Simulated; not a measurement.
The system is LaP.

```
La P
1.0
     0.00000    3.01250    3.01250
     3.01250    0.00000    3.01250
     3.01250    3.01250    0.00000
La P
1 1
Direct
  0.00000 0.00000 0.00000
  0.50000 0.50000 0.50000
```

Below is the output of the program for this cell. Logs are shortened: lines on timing, memory, paths and dates and some standing lists are left out, and cuts for length are marked.

```text
Warning: RAYON_NUM_THREADS=2 ignored (pool sized by the plan → 2); use --threads N
Engine: dft, x86_64-unknown-linux-gnu
Pseudopotentials: kind: paw
Pseudopotential: La, paw, valence charge 11, recommended cutoff 420 eV (normal), La.paw
Pseudopotential: P, paw, valence charge 5, recommended cutoff 420 eV (normal), P.paw
Functional definition: PBE
  parameter kappa = 0.804
  parameter beta = 0.06672455060314922
  exchange = pbe_x(kappa = kappa, mu = beta*pi^2/3)
  correlation = pbe_c(beta = beta)
Crystal: 2 atoms, lattice volume = 54.678 Å³
Basis set: ecut = 420 eV, 1067 PW (Γ), exchange–correlation on 60×60×60 points (8 copies of the dense FFT grid, shifted against one another)
Bands: 12, of which v1, the nominal top of the filled ones, is band 8 counted from 1 (7 counted from 0)
Symmetry: 48 space group operations
Space group: Fm-3m (ITA 225), of the structure as read, at distance tolerance 3.8e-5 Å
k-points: 29 of 512
Non-local potential: La, projectors of the file, l = 0: 3, l = 1: 2, l = 2: 2, l = 3: 3
Non-local potential: P, projectors of the file, l = 0: 2, l = 1: 2, l = 2: 2
PAW form: soft (Blöchl's): semilocal exchange-correlation on the pseudo side does not see the compensation charge
PAW one-centre angular grid: La, 590 points (default); XC on 64 Gauss nodes
PAW one-centre angular grid: P, 110 points (default); XC on 64 Gauss nodes
Initial density: superposition of atomic densities (neutral atoms: chi_scale 0, normalization atom), corrected by the library's trained network
Initial wavefunctions: pseudopotential atomic-orbital guess
Functional: x = pbe(κ = 0.804, μ = 0.2195149727645171), c = pbe(β = 0.06672455060314922)
SCF iter   1: F=—  HF=-7008.955951 eV  |F-HF|=—  |Δ(HF+E_count)|=         —  Δρ=1.05e-3  dr2=1.27e-3  ethr=1.77e-3  ⟨swp⟩=5.3  Hψ=1922  notcnv=0
preconditioner: auto → none  [insulator: Δε(μ)=0.159 eV  Ē_g=10.940 eV  σ=0.017 eV  W_gap=1.00  n_scr=14 (ndim 8)  ℏωp=18.8 eV  f_vac=0.000  D(μ)=0.00/eV (n_scr^D=0)  ε∞_Penn≈4.0]
SCF iter   2: F=—  HF=-7008.955107 eV  |F-HF|=—  |Δ(HF+E_count)|=   8.44e-4  Δρ=6.11e-4  dr2=3.70e-4  ethr=7.94e-6  ⟨swp⟩=3.1  Hψ=1042  notcnv=0
SCF iter   3: F=—  HF=-7008.955021 eV  |F-HF|=—  |Δ(HF+E_count)|=   8.55e-5  Δρ=2.22e-4  dr2=7.22e-6  ethr=2.31e-6  ⟨swp⟩=2.0  Hψ=584  notcnv=0
SCF iter   4: F=—  HF=-7008.955039 eV  |F-HF|=—  |Δ(HF+E_count)|=   1.74e-5  Δρ=5.80e-5  dr2=1.08e-6  ethr=4.51e-8  ⟨swp⟩=2.1  Hψ=580  notcnv=0
SCF iter   5: F=—  HF=-7008.955040 eV  |F-HF|=—  |Δ(HF+E_count)|=   1.53e-6  Δρ=1.99e-5  dr2=1.57e-7  ethr=6.76e-9  ⟨swp⟩=2.9  Hψ=590  notcnv=0
SCF iter   6: F=-7008.955040 eV  HF=-7008.955040 eV  |F-HF|=1.20e-8  |Δ(HF+E_count)|=   3.83e-8  Δρ=1.01e-5  dr2=3.26e-8  ethr=6.25e-10  ⟨swp⟩=5.4  Hψ=1638  notcnv=0
SCF 1 converged in 6 iterations: F = -7008.955040 eV  dr2 = 3.26e-8
  greatest PAW one-centre occupation: 0.972 electrons in one spin orbital (limit 2), on the La atom at site 0 (counted from 0), in its partial waves of l = 0
SCF converged after 6 iterations
Free energy (F): -7008.955040 eV
Harris-Foulkes:  -7008.955040 eV  (|F-HF|=1.20e-8)
Internal energy: -7008.955040 eV  (E = F + TS)
E sigma→0 (E₀):  -7008.955040 eV
Fermi energy:    8.980861 eV
--- Per-component energies (eV) ---
  E_band       = -37.493210
  E_kinetic    = 261.569094
  E_local      = -391.269751  (includes V_loc(G=0)·N_el)
  E_nonlocal   = 129.826867
  E_hartree    = 121.301830
  E_xc         = -201.150002
  E_vxc        = -208.671743  (∫ρ·V_xc dr)
  E_paw        = -5986.073654  (= ΣΔE_a)
  E_vpaw       = -71.553462  (= ΣTr[D̂ρ^β])
  E_aug_tail   = 0.000003  (compensation charges beyond the density's cutoff)
  E_ewald      = -943.159428
  E_smearing   = -0.000000  (= −TS)
  E_closure    = -0.000000  (closes the sum)
  Σ components = -7008.955040   (vs F -7008.955040, Δ=0.00e0)
--- Forces (eV/Å), atoms counted from 1 ---
  atom   1  La    -0.00000000     0.00000000     0.00000000
  atom   2  P      0.00000000     0.00000000    -0.00000000
  max |Σ_I F_I| component: 9.53e-31 eV/Å
--- Stress (GPa, compression-positive) ---
        1.067001       0.000000      -0.000000
       -0.000000       1.067001      -0.000000
        0.000000      -0.000000       1.067001
  P = ⅓ Tr σ = 1.0670 GPa (10.670 kbar)
--- Band table (eV; the first three rows and the last of 29) ---
  k-point 0: bands = ["-22.7721", "-6.2930", "-6.2930", "-6.2930", "-0.1876", "9.0655", "9.0655", "9.0655", "10.7742", "10.7742", "10.7742", "11.5933"]
  k-point 1: bands = ["-22.7650", "-6.4067", "-6.3005", "-6.3005", "0.0203", "8.3967", "8.6419", "8.6419", "10.7685", "10.9771", "10.9771", "11.7899"]
  k-point 2: bands = ["-22.7480", "-6.6605", "-6.3186", "-6.3186", "0.5262", "7.2393", "7.9615", "7.9615", "10.8949", "11.3949", "11.3949", "11.9534"]
  k-point 28: bands = ["-22.7083", "-6.6443", "-6.6443", "-6.5461", "0.5895", "7.3106", "8.0036", "8.0036", "11.1876", "11.1876", "11.9300", "11.9300"]
```

Question: What input gives this log?

Answer: Single point with PBE, no spin polarisation. The files as run (others can give the same):

input.yaml
```yaml
crystal:
  lattice:
    - [0.0, 3.0125, 3.0125]
    - [3.0125, 0.0, 3.0125]
    - [3.0125, 3.0125, 0.0]
  atoms:
    - { symbol: La, position: [0.0, 0.0, 0.0] }
    - { symbol: P, position: [0.5, 0.5, 0.5] }
hamiltonian:
  xc: pbe
  pseudopotentials: { kind: paw }
kpoints:
  mp_grid: { grid: [8, 8, 8] }
scf:
  occupations: { method: gaussian, width: 0.017 }
output:
  forces: true
  stress: true
  eigenvalues: true
```

Potentials or basis: built-in PAW.
Launch:
```bash
$ dft run input.yaml --threads 2 --pin off --max-ram 5632MiB --backend cpu --events-out ev --progress --plain --runs-dir out
```

Caveat: spin-orbit coupling is left out, which moves the levels of the heavy elements.

The PBE single point behind this (2 atoms in its input) took 1 s of wall time on 2 threads of Intel Xeon Platinum 8259CL (Skylake/Cascade Lake), with a peak memory of 0.39 GiB. The host was shared with other jobs. The program was a development build.
